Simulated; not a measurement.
## A film clamped to a substrate in LiAlO2

All numbers below come from an electronic-structure code, DFT LDA, scalar-relativistic, plane waves, PAW. Cutoff 420 eV, Γ-centred 9×9×9 k-points, Gaussian smearing of 0.05 eV. No spin polarisation. Energies are free energies at this smearing, counted from the undisturbed cell; pressure is positive in compression.

The undisturbed cell (relaxed at this level; it needn't be the usual structure):

```
CELL_PARAMETERS angstrom
1.38618 0.80031 4.64849
-1.38618 0.80031 4.64849
0.00000 -1.60062 4.64849
ATOMIC_POSITIONS crystal
Li 0.00000 0.00000 0.00000
Al 0.50000 0.50000 0.50000
O 0.23936 0.23936 0.23936
O 0.76064 0.76064 0.76064
```

The cell (4 atoms, V0 = 30.94 Å³) is strained by p along both x and y and by q along z, fractional coordinates fixed. τp = (1/V0) ∂E/∂p = (σxx + σyy)(1 + p)(1 + q) and τq = (1/V0) ∂E/∂q = σzz(1 + p)², with tension positive.

```csv
p,q,ΔE (meV/atom),τp (GPa),τq (GPa)
0.000,0.000,0.00,-0.01,0.02
-0.015,0.000,6.43,-18.00,-2.39
0.015,0.000,5.99,16.20,2.21
0.000,-0.015,2.09,-2.47,-5.82
0.000,0.015,2.06,2.14,5.63
```

Get the second derivatives of the energy density.

Central differences give A = ∂τp/∂p = 1140 GPa (C11 + C22 + 2 C12), C = ∂τq/∂q = 381 GPa (C33) and the cross term B = ∂τq/∂p = 153 GPa (C13 + C23); ∂τp/∂q = 153 GPa must equal B, and any difference shows higher-order terms. The ions are clamped.

A film of this crystal grows with z along the normal on a substrate that imposes p. How does its thickness respond, and what does the misfit cost?

Count p and q from the stress-free cell. A free surface needs τq = 0, so q = −(B/C) p = -0.40 p. The energy density left is (A − B²/C) p²/2 = M p², with the biaxial modulus M = 539 GPa; a misfit of 1 % costs 2.60 meV/atom, against 2.75 meV/atom if the thickness were held.

At p = 0.030 the energies along q are 24.6 (q = -0.030), 21.9 (q = -0.015), 23.1 (q = 0.000), 27.9 (q = 0.015), 36.4 (q = 0.030) meV/atom.

Does the linear rule hold at this misfit?

A parabola through the lowest point and its neighbours has its minimum at q = -0.012, 21.8 meV/atom. With the stress left in the starting cell, τp0 and τq0, linear elasticity gives q = −(τq0 + Bp)/C = -0.012 and E = V0(τp0 p + τq0 q + Ap²/2 + Bpq + Cq²/2)/N = 23.4 meV/atom. The two agree within a tenth in energy.

Forces appear on the atoms along this scan, and letting them relax would lower the energy and soften the response.

Timing: 25 of the runs behind this (LDA single point; inputs of 4 atoms) took 2 to 2.8 s of wall time each (median 2.1 s), on one thread (processor not recorded). The program was a development build.
